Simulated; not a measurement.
# Energy landscape near a Y2Mg structure

Method: DFT PBEsol, scalar-relativistic, plane waves, PAW.

Plane waves to 420 eV, a k mesh through Γ of 6×10×10 on the computed 6-atom cell and Gaussian smearing (0.10 eV); no spin polarisation.

Reference cell:

```xyz
6
Lattice="5.6078 0.0000 0.0000 0.0000 1.7562 9.1287 0.0000 -1.7562 9.1287" Properties=species:S:1:pos:R:3 pbc="T T T"
Y     2.8039    0.0000   18.1966
Y     2.8039    0.0000   12.2167
Y     2.8039    0.0000    6.1260
Y     0.0000    0.0000   10.0866
Mg    0.0000    0.0000   16.2280
Mg    0.0000    0.0000    4.0897
```

Each variant moves atoms of this cell by the vectors given, if any (Å), and then applies a symmetric strain (tensor components, Cartesian axes). The reference cell isn't relaxed at this level. Energies are per atom at zero smearing, counted from the reference cell. Pressure is positive in compression.

1. strain (xx yy zz yz xz xy, %) -3.06 -3.46 -0.26 0.00 0.00 0.00; moves: Y1 (0.000, 0.000, -0.027); Y2 (0.000, 0.000, -0.012); Y3 (0.000, 0.000, 0.036); Y4 (0.000, 0.000, 0.027); Mg5 (0.000, 0.000, -0.045); Mg6 (0.000, 0.000, 0.022)
2. strain (xx yy zz yz xz xy, %) 6.08 2.94 5.80 0.00 0.00 0.00; moves: Y1 (0.000, 0.000, -0.057); Y2 (0.000, 0.000, 0.028); Y3 (0.000, 0.000, 0.004); Y4 (0.000, 0.000, 0.008); Mg5 (0.000, 0.000, 0.032); Mg6 (0.000, 0.000, -0.015)
3. strain (xx yy zz yz xz xy, %) 7.21 4.38 -0.20 0.00 -1.20 0.00; moves: Y1 (-0.126, 0.000, -0.200); Y2 (0.039, 0.000, 0.131); Y3 (0.028, 0.000, 0.175); Y4 (0.061, 0.000, -0.031); Mg5 (-0.051, 0.000, -0.129); Mg6 (0.050, 0.000, 0.054)
4. strain (xx yy zz yz xz xy, %) -5.83 2.53 3.81 0.00 0.00 0.00; moves: Y1 (0.000, 0.000, 0.008); Y2 (0.000, 0.000, -0.070); Y3 (0.000, 0.000, -0.065); Y4 (0.000, 0.000, 0.007); Mg5 (0.000, 0.000, -0.086); Mg6 (0.000, 0.000, 0.208)
5. strain (xx yy zz yz xz xy, %) 0.22 2.01 1.48 0.00 0.00 -2.00; moves: Y1 (0.000, 0.000, -0.340); Y2 (0.000, 0.000, 0.081); Y3 (0.000, 0.000, 0.123); Y4 (0.000, 0.000, -0.290); Mg5 (0.000, 0.000, 0.034); Mg6 (0.000, 0.000, 0.391)
6. strain (xx yy zz yz xz xy, %) 1.68 -5.55 -0.78 0.00 0.00 0.00; moves: Y1 (0.000, 0.000, -0.019); Y2 (0.000, 0.000, -0.038); Y3 (0.000, 0.000, -0.017); Y4 (0.000, 0.000, 0.027); Mg5 (0.000, 0.000, 0.051); Mg6 (0.000, 0.000, -0.003)

The reference cell has pressure -1.76 GPa, largest force 0.054 eV/Å and gap none (metal).

```tsv
result	ΔE (meV/atom)	P (GPa)	largest force (eV/Å)
A	-0.8	0.01	0.18
B	-3.6	0.85	0.26
C	114.3	-5.46	0.24
D	124.6	-4.73	1.18
E	42.5	-1.43	0.53
F	94.0	-2.10	1.43
```

Task: Which variant gave which result?

Result: A is 6, B is 1, C is 2, D is 3, E is 4, F is 5. The pressure falls as the cell grows: from the smallest volume to the largest the variants are 1, 6, 4, 5, 3, 2.

Cost: 7 timed runs behind this (PBEsol single point; inputs of 6 atoms) took 54 to 82 s of wall time each (median 66 s), on one thread (processor not recorded). The program was a development build.
